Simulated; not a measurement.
Runs of the program on VS2. Symmetry: P-3m1, No. 164, trigonal system. The conventional cell has a = 3.270 Å, b = 3.270 Å, c = 5.933 Å, α = 90.00°, β = 90.00°, γ = 120.00°. V (site symmetry -3m) has 6 S at 2.36 Å as nearest neighbours. S (site symmetry 3m) is surrounded by 3 V at 2.36 Å. The cell is a database's computed one.

```tsv
task	level	spin	U	fixed moment (μB)	k mesh	smearing	points for each segment of the path	hubbard projectors	double counting	atoms under strain	gap on the mesh (eV)	pressure (GPa)	moment (μB)	largest force (eV/Å)
band structure	LDA+D4+U	collinear, random start	V d U = 4.5 eV	-	9 × 9 × 5	gaussian 0.05 eV	14	ortho-atomic (the default)	fll (the default)	-	none	(c)	1.01	0.15
phonons	PBE	collinear, ferromagnetic start	-	-	7 × 7 × 4	fermi-dirac 0.05 eV	-	-	-	-	none	-	0.69	-
elastic constants	PBE	collinear, ferromagnetic start	-	-	7 × 7 × 4	fermi-dirac 0.05 eV	-	-	-	relaxed	none	(a)	0.69	-
single point	RPBE	collinear, ferromagnetic start	-	-	9 × 9 × 5	gaussian 0.05 eV	-	-	-	-	none	2.3	(b)	0.25
single point	PBEsol+D3(BJ)+U	collinear, ferromagnetic start	V d U = 8 eV	2	9 × 9 × 5	gaussian 0.01 eV	-	ortho-atomic (the default)	fll (the default)	-	-	8.7	2.00	1.27
```

Alike in all rows: potentials or basis built-in PAW; cell as given; cutoff (eV) 420.

**Question.** Fill in the values left out.

**Answer.** (a) -1.7; (b) 0.77; (c) -3.7.

Caveats: the PAW data sets come from PBE, with cores solved anew for the run's functional, which leaves a small shift of forces and pressure (some runs); this functional lacks dispersion, which binds the layers, so the pressure and a relaxed spacing across them are unreliable (some runs); the magnetic or orbital state may not be the lowest (some runs); the dispersion damping was fitted for another functional or another form of the correction (some runs); elastic constants of metals need much finer meshes, so these are rough (some runs); the total moment is fixed, so each spin has its own Fermi level (some runs); forces of over 1 eV/Å show positions far from the minimum, so gaps and moduli don't describe the material at rest (some runs).

A gap of «none» marks a metal or a gap under the smearing width.

Wall-clock times: RPBE single point (3 atoms), 2 s; PBEsol+D3(BJ)+U single point (3 atoms), 16 s; PBE phonon run, 22 s; LDA+D4+U band structure (3 atoms), 26 s; PBE elastic-constant run (3 atoms), 55 s. They ran on 2 threads of AMD EPYC 7R13 (Zen 3) or AMD EPYC 9R14 (Zen 4). Launch command: `dft run input.yaml --threads 2 --pin off --max-ram 5632MiB --backend cpu --events-out ev --progress --plain --runs-dir out`. Each time covers all that its run computed. The hosts were shared with other jobs. The program was a development build.
